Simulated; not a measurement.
# InF3: pressure against volume

InF3, R-3c, a = 5.576 Å, c = 14.593 Å. The structure is a COD entry; whether it is the stable form wasn't checked. The program: PBE, PAW, 420 eV, Γ-centred 6×6×6 mesh on 8 atoms, Gaussian smearing 0.02 eV; no spin polarisation. Shape and atoms are relaxed at each volume; pressure is positive in compression.

```tsv
V (Å³/atom)	P (GPa)
14.410	2.57
14.901	?
15.392	1.01
15.884	0.50
16.375	0.02
16.866	-0.51
17.357	-0.94
18.012	-1.28
```

Task: Take V0 = 16.375 Å³/atom, count pressures from its P0 = 0.02 GPa, fit the third-order Birch–Murnaghan form to the other rows, and predict the missing pressure.

Result: With the Eulerian strain f = ½[(V0/V)^(2/3) − 1] and y = (P − P0)/[3f(1 + 2f)^(5/2)], the form is the line y = B0 + 1.5 B0 (B0′ − 4) f. Rows (f, y): 0.04448, 15.44; 0.02107, 14.13; 0.01025, 14.84; -0.00975, 19.03; -0.01904, 18.52; -0.03077, 16.51. Means f = 0.002707, y = 16.412; Σ(Δf)² = 0.003888, ΣΔfΔy = -0.1761; the slope is their ratio. y = 16.53 − 45.29 f GPa, so B0 = 16.5 GPa and B0′ = 4 + 2 × (-45.29)/(3 × 16.53) = 2.17. At V = 14.901, f = 0.03245, y = 15.060 and P = 1.74 GPa. The run gave 1.66 GPa, so the fit is 0.08 GPa too high, within the rms miss on the fitted rows (0.10 GPa).

Cost: 8 runs of about 8.3 core-minutes in all, on Arm Neoverse V1 (shared hosts).